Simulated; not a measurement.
Set up this calculation, as the native input.

```
Task                                : band structure
Functional                          : PBE
Potentials or basis                 : built-in PAW
Cutoff                              : 420 eV (not typed: the program's choice for these potentials)
k mesh                              : 7 × 7 × 7
Occupations                         : fermi-dirac, width 0.1 eV
Spin                                : collinear spin, random start
Starting moments                    : [0.0, 0.0, 0.84, 0.0, 0.0, 0.0, 0.0] μB
Path                                : [["G", "X", "Y", "S", "G", "Z", "S1", "N", "P", "Y1", "Z"], ["X", "P"]]
Points for each segment of the path : 10
```

Crystal: Ga2CoS4.

```
CELL_PARAMETERS angstrom
-2.64599 2.64599 5.25685
2.64599 -2.64599 5.25685
2.64599 2.64599 -5.25685
ATOMIC_POSITIONS crystal
Ga 0.22799 0.72600 0.45252
Ga 0.50811 0.50577 0.00443
Co 0.02360 0.01176 0.02440
S 0.61694 0.09063 0.99879
S 0.37483 0.36359 0.49375
S 0.86854 0.90187 0.50051
S 0.15636 0.63160 0.02696
```

The cell comes from a database or a generator and needn't be the stable form of this composition.

The cell isn't the ideal one: atoms moved at random, drawn with an rms of 0.15 Å.

One way to write it, as run:

input.yaml

```yaml
crystal:
  lattice:
    - [-2.645994, 2.645994, 5.256855]
    - [2.645994, -2.645994, 5.256855]
    - [2.645994, 2.645994, -5.256855]
  atoms:
    - { symbol: Ga, position: [0.22799, 0.725996, 0.452518] }
    - { symbol: Ga, position: [0.508115, 0.505774, 0.004432] }
    - { symbol: Co, position: [0.023597, 0.011756, 0.0244], spin: 0.84 }
    - { symbol: S, position: [0.616937, 0.090634, -0.001211] }
    - { symbol: S, position: [0.37483, 0.363586, 0.493752] }
    - { symbol: S, position: [0.868543, 0.901869, 0.500509] }
    - { symbol: S, position: [0.156361, 0.631598, 1.026961] }
hamiltonian:
  xc: pbe
  pseudopotentials: { kind: paw }
magnetization:
  spin_polarized: true
kpoints:
  mp_grid: { grid: [7, 7, 7] }
  band_path:
    path:
      - [[0.0, 0.0, 0.0], [0.0, 0.0, 0.5], [-0.1266764017, 0.1266764017, 0.5], [-0.3133382008, 0.3133382008, 0.3133382008], [0.0, 0.0, 0.0], [0.5, 0.5, -0.5], [0.3133382008, 0.6866617992, -0.3133382008], [0.0, 0.5, 0.0], [0.25, 0.25, 0.25], [0.5, 0.5, -0.1266764017], [0.5, 0.5, -0.5]]
      - [[0.0, 0.0, 0.5], [0.25, 0.25, 0.25]]
    npoints: 10
scf:
  occupations: { method: fermi_dirac, width: 0.1 }
  n_extra_bands: 17
output:
  forces: true
  stress: true
  eigenvalues: true
  fatbands: true
```

Potentials or basis: built-in PAW.

Launch:

```bash
$ dft run input.yaml --threads 4 --pin off --max-ram 11264MiB --backend cpu --events-out ev --progress --plain --runs-dir out
```

It gave:

| Property | Result |
| --- | --- |
| Pressure | 1.8 GPa |
| Largest force | 2.727 eV/Å |
| Band gap on the k mesh | 0.56 eV, indirect (least direct gap 0.69 eV) |
| Band gap along the path | 0.59 eV, indirect (least direct gap 0.69 eV) |
| Net moment | 3.00 μB per cell |
| Absolute moment | 3.01 μB per cell |
| Site moments | Ga +0.01; Co +2.13; S +0.10, +0.09, +0.08, +0.07 μB |

Caveat: a cell with one magnetic atom can't hold antiferromagnetic order, which such compounds often take; forces of over 1 eV/Å show positions far from the minimum, so gaps and moduli don't describe the material at rest.

Run time: 2.9 min on 4 threads of Arm Neoverse V1, on a shared host, peak memory 1.9 GiB.
